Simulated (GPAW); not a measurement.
HoSe:

```
Ho Se
1.0
     0.00000    2.84000    2.84000
     2.84000    0.00000    2.84000
     2.84000    2.84000    0.00000
Ho Se
1 1
Direct
  0.00000 0.00000 0.00000
  0.50000 0.50000 0.50000
```

| Property | Result |
| --- | --- |
| Program | GPAW 26.7.0 |
| Task | relaxation of cell and atoms |
| Functional | PBE |
| Dispersion | D3(BJ) |
| Potentials or basis | GPAW PAW data sets (gpaw-data 1.2.1) |
| Cutoff | 800 eV |
| Basis | pw |
| k mesh | 6 × 6 × 6 |
| Occupations | fermi-dirac, width 0.05 eV |
| Spin | collinear spin, ferromagnetic start |
| Starting moments | [4.0, 0.0] μB |

At the start: pressure 3.0 GPa; volume 22.91 Å³/atom.

Question: How do energy, volume and symmetry change on relaxing?

Answer: Over 3 steps the energy falls by 8.1 meV/atom and the volume is 23.88 Å³/atom (+4.2 %); space group Fm-3m (No. 225, to 0.05 Å); moment 3.30 μB per cell.

Step by step:
```tsv
step	energy change (eV)	largest force (eV/Å)	pressure (GPa)	volume (Å³)
1	0.0000	0.0000	3.03	45.81
2	-0.0067	0.0000	2.33	46.24
3	-0.0163	0.0000	0.11	47.75
```

Final structure:
```cif
data_structure
_symmetry_space_group_name_H-M 'P 1'
_symmetry_Int_Tables_number 1
_cell_length_a 4.0723
_cell_length_b 4.0723
_cell_length_c 4.0723
_cell_angle_alpha 60.000
_cell_angle_beta 60.000
_cell_angle_gamma 60.000
_cell_volume 47.75
loop_
_atom_site_label
_atom_site_type_symbol
_atom_site_fract_x
_atom_site_fract_y
_atom_site_fract_z
_atom_site_occupancy
Ho1 Ho 0.00000 0.00000 0.00000 1
Se1 Se 0.50000 0.50000 0.50000 1
```

Caveat: one-centre terms of the f shell are cut off; the magnetic or orbital state may not be the lowest; each step starts from the last one's moments, so a moment once lost doesn't come back; the real-space grid changes only in steps as the cell moves; without U or exact exchange the f levels are misplaced, which can close gaps and shift moments and volumes; pairwise dispersion overbinds metals, which lowers pressure and volume.

Timing: the PBE+D3(BJ) cell relaxation behind this (2 atoms in its input) needed 4.1 min of wall time on one thread of Arm Neoverse V1. The host was shared, so the time is rough.
